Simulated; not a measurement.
How far is PAW off for LiCu₂P₂?

```
Li Cu P
1.0
    -1.94350    1.94350    4.77500
     1.94350   -1.94350    4.77500
     1.94350    1.94350   -4.77500
Li Cu P
1 2 2
Direct
  0.00000 0.00000 0.00000
  0.75000 0.25000 0.50000
  0.25000 0.75000 0.50000
  0.38800 0.38800 0.00000
  0.61200 0.61200 0.00000
```

Atoms are numbered in the order listed.

The cell is COD entry 2107157, as deposited and not checked against the literature; nothing was relaxed.

Methods: DFT, PBE, PAW with the program's default frozen-core files, scalar-relativistic; DFT, PBE, all-electron PAW with datasets made for the crystal, scalar-relativistic; DFT, PBE, all-electron LAPW, scalar-relativistic.

For PAW: a Γ-centred 8×8×10 k mesh, Fermi–Dirac smearing of 0.05 eV, cutoff 420 eV, no spin polarisation; this mesh doesn't keep the crystal's whole symmetry, which leaves small spurious terms. The crystal-made all-electron datasets (AE datasets) take a cutoff of 260 eV at this cell. LAPW targets a basis error of 1 meV/atom. The runs share mesh, smearing and spin set-up. Plane-wave (PAW) pressures include the program's estimate of the Pulay term.

Stress and pressure are positive in compression.

Levels count from the Fermi level.

| quantity | PAW | AE datasets | LAPW |
| --- | --- | --- | --- |
| pressure (GPa) | 0.32 | 0.32 | 0.33 |
| stress xx (GPa) | 0.09 | 0.09 | 0.10 |
| stress zz (GPa) | 0.77 | 0.78 | 0.78 |
| stress xy (GPa) | -0.06 | -0.06 | -0.06 |
| force on P4, z (eV/Å) | -0.260 | -0.260 | -0.260 |
| highest filled level at Γ (eV) | -0.812 | -0.810 | -0.810 |
| lowest empty level at Γ (eV) | 2.456 | 2.453 | 2.453 |
| highest filled level at M (eV) | -1.595 | -1.594 | -1.594 |
| lowest empty level at M (eV) | 1.353 | 1.353 | 1.353 |
| highest filled level at S (eV) | -1.374 | -1.372 | -1.372 |
| lowest empty level at S (eV) | 1.160 | 1.159 | 1.159 |

PAW's pressure differs from the LAPW value by about 0.01 GPa or less. Datasets made for the crystal and LAPW share parts of one code, so their agreement isn't an independent check.

Timing: 3 timed runs behind this (inputs of 5 atoms) took 31 to 85 s of wall time each, on 2 threads (processor not recorded). The program was a development build.
